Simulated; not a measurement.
An input for the program (RbCl):

File input.yaml:

```yaml
crystal:
  lattice:
    - [0.062425, 3.253559, 3.247029]
    - [3.385243, 0.027916, 3.281539]
    - [3.360257, 3.263082, 0.052902]
  atoms:
    - { symbol: Rb, position: [0.0, 0.0, 0.0], spin: 0.36 }
    - { symbol: Cl, position: [0.5, 0.5, 0.5] }
hamiltonian:
  xc: { exchange: b88, correlation: pbe }
  pseudopotentials: { kind: nc, accuracy: standard }
magnetization:
  spin_polarized: true
kpoints:
  mp_grid: { grid: [6, 6, 6], shift: [0.5, 0.5, 0.5] }
  band_path:
    path:
      - [[0.0, -0.5, 0.0], [0.0, 0.0, 0.0], [0.5, 0.5, 0.5]]
      - [[0.5, 0.0, 0.5], [0.0, 0.0, 0.0], [-0.5, 0.0, 0.0]]
      - [[-0.5, -0.5, 0.0], [0.0, 0.0, 0.0], [0.0, 0.5, 0.5]]
      - [[0.0, 0.0, 0.5], [0.0, 0.0, 0.0]]
    npoints: 14
scf:
  occupations: { method: fixed }
  n_extra_bands: 6
output:
  forces: true
  stress: true
  eigenvalues: true
  fatbands: true
accuracy: medium
```

Potentials or basis: PseudoDojo standard.

Run with:

```sh
$ dft run input.yaml --threads 1 --pin off --max-ram 2560MiB --backend cpu --events-out ev --progress --plain --runs-dir out
```

**Question.** What does the program do with it?

**Answer.** The run stopped without a result. It printed:

Output:

```text
Error: inconsistent input (scf.occupations.method, magnetization): a σ = 0 step fill (method: fixed, or a smearing width below the step floor) with no hard lock on the total moment puts the same N_el/2 bands in each spin channel, which gives a total moment of zero, but the starting moments sum to +0.3600 μB; make the starting moments (crystal.atoms[].spin / magnetization.per_species / magnetization.initial_magnetization) sum to zero, or set magnetization.spin_locking.lock_magnetization: hard with an even integer magnetization.initial_magnetization, or use a smearing method with a finite width, such as fermi_dirac
```

The BPBE band structure behind this (2 atoms in its input) lasted 0.03 s of wall time on one thread of Arm Neoverse V2, with a peak memory of 0.069 GiB. The host was shared with other jobs. The program was a development build.
